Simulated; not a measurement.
## Exact exchange in CaSi₂: computed gaps and pressures at one geometry

Space group P-3m1 (No. 164). a = 3.927 Å, b = 3.927 Å, c = 4.997 Å, α = 90.00°, β = 90.00°, γ = 120.00°
```tsv
atom	site	symmetry	x	y	z
Ca	1a	-3m.	0.0000	0.0000	0.0000
Si	2d	3m.	0.3333	0.6667	0.4144
```

All runs: unnamed code, plane waves and PAW, scalar-relativistic (no spin–orbit coupling), 6×6×4 k-mesh, Gaussian smearing of 0.05 eV, no spin polarisation. Semilocal reference PBE: gap zero (metallic on this mesh), pressure -1.8 GPa. The hybrids carry no U.

Question: What gap and pressure does PBE0-type hybrid with an exact-exchange fraction of 0.5 give at this geometry?

Answer: Gap zero (metallic on this mesh), pressure -3.2 GPa.

Question: And the other functionals?

Answer: 
```tsv
functional	gap	pressure (GPa)	stress xx / yy / zz (GPa)	cutoff (eV)	core-seconds
HSE06-type hybrid with an exact-exchange fraction of 0.35 and a screening parameter of 0.1 Å⁻¹	zero (metallic on this mesh)	-2.8	-3.8 / -3.8 / -0.8	420	140
PBE0-type hybrid with an exact-exchange fraction of 0.5	zero (metallic on this mesh)	-3.2	-4.5 / -4.5 / -0.5	420	76
HSE06-type hybrid with a screening parameter of 0.6 Å⁻¹	zero (metallic on this mesh)	-2.0	-2.5 / -2.5 / -1.1	420	43
HSE06	zero (metallic on this mesh)	-2.4	-3.2 / -3.2 / -0.9	420	44
PBE0-type hybrid with an exact-exchange fraction of 0.1	zero (metallic on this mesh)	-2.2	-2.6 / -2.6 / -1.3	420	42
HSE06-type hybrid with an exact-exchange fraction of 0.15 and a screening parameter of 0.5 Å⁻¹	zero (metallic on this mesh)	-2.0	-2.4 / -2.4 / -1.2	420	42
```

On shared hosts the hybrid runs at the reference's cutoff took roughly 19 to 63 times the core time of the semilocal one on the same mesh, with some more bands.

Caveats: core times come from shared hosts and scatter; exact exchange suits metals badly: it thins the states at the Fermi level; filled bands differ between k-points; gaps are read on a coarse mesh; stress loosely converged; the mesh of this hybrid run is coarse for a metal.

Hardware used for the timed runs behind this: 4 threads of Arm Neoverse V2. The machines were shared, and the program was a development build.
